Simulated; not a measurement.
## NaYF4 — ²³Na NMR of the central transition

Cell: a computed structure from the Materials Project (it need not be an observed phase), taken as it stands.

```cif
data_NaYF4
_symmetry_space_group_name_H-M 'P-6'
_symmetry_Int_Tables_number 174
_cell_length_a 5.9646
_cell_length_b 5.9646
_cell_length_c 6.9758
_cell_angle_alpha 90.000
_cell_angle_beta 90.000
_cell_angle_gamma 120.000
loop_
_atom_site_label
_atom_site_type_symbol
_atom_site_symmetry_multiplicity
_atom_site_Wyckoff_symbol
_atom_site_fract_x
_atom_site_fract_y
_atom_site_fract_z
Na1 Na 2 g 0.0000 0.0000 0.7850
Na3 Na 1 c 0.3333 0.6667 0.0000
Y4 Y 2 i 0.6667 0.3333 0.2461
Y6 Y 1 d 0.3333 0.6667 0.5000
F7 F 3 k 0.9112 0.3017 0.5000
F8 F 3 j 0.8942 0.2754 0.0000
F11 F 6 l 0.0753 0.6766 0.2627
```

One atom of each set is listed.

All values are calculated (DFT, PBE, plane waves and PAW, with spin–orbit coupling, 420 eV cutoff, Γ-centred 4×4×3 k-points, Fermi–Dirac smearing 0.02 eV), not measured.

²³Na has I = 3/2 and Q = 104.0 mb (Pyykkö 2018); at 35.2 T its Larmor frequency is ν₀ = 396.7 MHz. Only the quadrupole interaction is simulated: positions count from each site's isotropic chemical shift, and J coupling is left out, as are shift anisotropy and dipolar coupling, which fast spinning averages.

Question: Simulate the second-order pattern (fast magic-angle spinning, Gaussian broadening 0.05 kHz) of site Na1 (6 F at 2.21–2.53 Å; also 3 F at 2.90 Å).

Answer: The calculation gives C_Q = 4.12 MHz and η = 0.00, so ν_Q = 2.06 MHz and the centre of gravity lies at -2.69 ppm (-1.07 kHz).

```tsv
offset (kHz)	height
-2.763	0
-2.654	4
-2.545	6
-2.436	6
-2.327	7
-2.218	7
-2.109	7
-2.000	7
-1.891	8
-1.782	8
-1.673	85
-1.564	74
-1.455	54
-1.346	48
-1.237	45
-1.128	44
-1.019	44
-0.910	46
-0.801	49
-0.692	54
-0.583	66
-0.474	100
-0.365	92
-0.256	0
```

An axis of threefold or higher order runs through Na1, so V_zz lies along it and η is zero.

The run behind this (18 atoms in its input) took 2.6 min of wall time on one thread of Intel Xeon Platinum 8488C (Sapphire Rapids). Launch command: `dft run input.yaml --threads 1 --pin off --max-ram 2560MiB --backend cpu --events-out ev --progress --plain --runs-dir out`. The host was shared, and the program was a development build.
